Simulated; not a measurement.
**TiCo3: a faulty run and its cure**

The input below was meant for crystalline TiCo3, with PBEsol, plane waves and PAW.

```yaml
crystal:
  lattice:
    - [3.614, 0.0, 0.0]
    - [0.0, 3.614, 0.0]
    - [0.0, 0.0, 3.614]
  atoms:
    - { symbol: Ti, position: [0.0, 0.0, 0.0], spin: -0.42 }
    - { symbol: Co, position: [0.0, 0.5, 0.5], spin: 1.21 }
    - { symbol: Co, position: [0.5, 0.0, 0.5], spin: 1.21 }
    - { symbol: Co, position: [0.5, 0.5, 0.0], spin: 1.21 }
basis:
  ecutwfc: 420
kpoints:
  mp_grid: { grid: [12, 12, 12] }
hamiltonian:
  xc: pbesol
scf:
  occupations: { method: gaussian, width: 0.1 }
  n_extra_bands: 0
output:
  forces: true
  stress: true
  eigenvalues: true
  populations: true
magnetization:
  spin_polarized: true
```

Command:

```bash
dft run input.yaml --threads 1 --pin off --max-ram 2560MiB --backend cpu --events-out ev --progress --plain --runs-dir out
```

From the log:

```text
Error: inconsistent input (scf.n_extra_bands): n_bands = 32 cannot host the net starting moment |Σ_I m_I| = 3.2100 μB: with N_el = 63 the majority spin channel must hold (N_el + |M|)/2 = 33.1050 electrons at no more than one per band — at least 34 bands (32 bands cap the reachable moment at 2·n_bands − N_el = 1.0000 μB); raise scf.n_extra_bands until at least 34 bands are solved (omitted, it auto-derives to 41)
```

Task: What is the cause?
A. A relaxation cut at too few steps
B. One k-point for a metal
C. Too few bands for the starting moment
D. No spin polarisation on a magnet
E. Too few SCF iterations allowed

Result: C. The majority spin channel needs (N + |M|)/2 bands for N electrons and a moment M. The cure is more bands.

Fix (which also takes the starting moments of the reference run):

```diff
 crystal:
   atoms:
-    - { symbol: Ti, position: [0.0, 0.0, 0.0], spin: -0.42 }
-    - { symbol: Co, position: [0.0, 0.5, 0.5], spin: 1.21 }
-    - { symbol: Co, position: [0.5, 0.0, 0.5], spin: 1.21 }
-    - { symbol: Co, position: [0.5, 0.5, 0.0], spin: 1.21 }
+    - { symbol: Ti, position: [0.0, 0.0, 0.0], spin: -0.41 }
+    - { symbol: Co, position: [0.0, 0.5, 0.5], spin: 1.22 }
+    - { symbol: Co, position: [0.5, 0.0, 0.5], spin: 1.22 }
+    - { symbol: Co, position: [0.5, 0.5, 0.0], spin: 1.22 }
 scf:
-  n_extra_bands: 0
```

With the mended input the run converges and gives a pressure of -10.27 GPa, no gap, site moments (μB) Ti -0.38, Co +1.10 (×3).

The mended run took 40 s on 1 thread of Intel(R) Xeon(R) Platinum 8259CL CPU @ 2.50GHz (Skylake/Cascade Lake) (shared host), peak memory 0.65 GiB.